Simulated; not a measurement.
Density of states of ScGa3

```
Sc Ga
1.0
     4.09500    0.00000    0.00000
     0.00000    4.09500    0.00000
     0.00000    0.00000    4.09500
Sc Ga
1 3
Direct
  0.00000 0.00000 0.00000
  0.00000 0.50000 0.50000
  0.50000 0.00000 0.50000
  0.50000 0.50000 0.00000
```

The cell is COD entry 1523115, as deposited and not checked against the literature; nothing was relaxed.

These are results of DFT, PBE, all-electron LAPW, scalar-relativistic, not measurements.

Settings: a Γ-centred 9×9×9 k mesh, Fermi–Dirac smearing of 0.05 eV, basis error target 1 meV/atom, no spin polarisation.

Question: Where is the centre of the filled Sc 3d states between -14 eV and the top of the filled states?

Answer: -2.39 eV from the Fermi level.

Question: Tabulate the density of states.

Answer: States per eV and cell, averaged over 0.4 eV, from -9.8 to 3.2 eV, with energies (bin centres) from the Fermi level; empty bins are left out. The partial columns, the largest 3 alone, are projections on Löwdin-orthogonalised atomic shells (those that the program's projection atoms carry: the occupied ones and, for some elements, an empty d or f shell; other empty shells have no column), summed over atoms of an element. Weights on diffuse s and p shells depend on that basis and aren't pure angular character.
```csv
E (eV),total,Ga 4p,Sc 3d,Ga 4s
-9.7,0.54,0.20,0.01,0.26
-9.3,0.75,0.30,0.01,0.37
-8.9,0.84,0.35,0.02,0.41
-8.5,0.72,0.30,0.03,0.34
-8.1,0.58,0.25,0.04,0.27
-7.7,0.66,0.29,0.05,0.28
-7.3,0.70,0.31,0.04,0.29
-6.9,0.92,0.40,0.05,0.41
-6.5,1.33,0.54,0.07,0.65
-6.1,1.37,0.50,0.11,0.71
-5.7,1.21,0.39,0.14,0.64
-5.3,1.23,0.43,0.16,0.60
-4.9,0.87,0.33,0.12,0.40
-4.5,0.80,0.31,0.12,0.36
-4.1,0.72,0.31,0.11,0.28
-3.7,1.05,0.58,0.15,0.27
-3.3,1.35,0.85,0.19,0.25
-2.9,1.29,0.89,0.18,0.16
-2.5,1.73,1.24,0.28,0.15
-2.1,2.06,1.45,0.43,0.13
-1.7,2.37,1.52,0.66,0.14
-1.3,2.24,1.23,0.83,0.14
-0.9,1.32,0.67,0.53,0.09
-0.5,1.34,0.61,0.56,0.13
-0.1,1.91,0.80,0.69,0.35
0.3,0.78,0.33,0.30,0.12
0.7,2.41,1.00,0.80,0.51
1.1,2.05,0.76,0.90,0.29
1.5,1.78,0.53,0.97,0.17
1.9,3.50,0.76,2.22,0.32
2.3,5.52,0.79,4.12,0.34
2.7,2.87,0.47,1.70,0.48
3.1,3.57,0.79,1.81,0.60
```

Time and hardware: the run behind this (4 atoms in its input) took 46 s of wall time on one thread of Intel Xeon Platinum 8375C (Ice Lake), with a peak memory of 0.49 GiB. The command was `dft run input.yaml --threads 1 --pin off --max-ram 3072MiB --backend cpu --events-out ev --progress --plain --runs-dir out`. The host was shared with other jobs. The program was a development build.
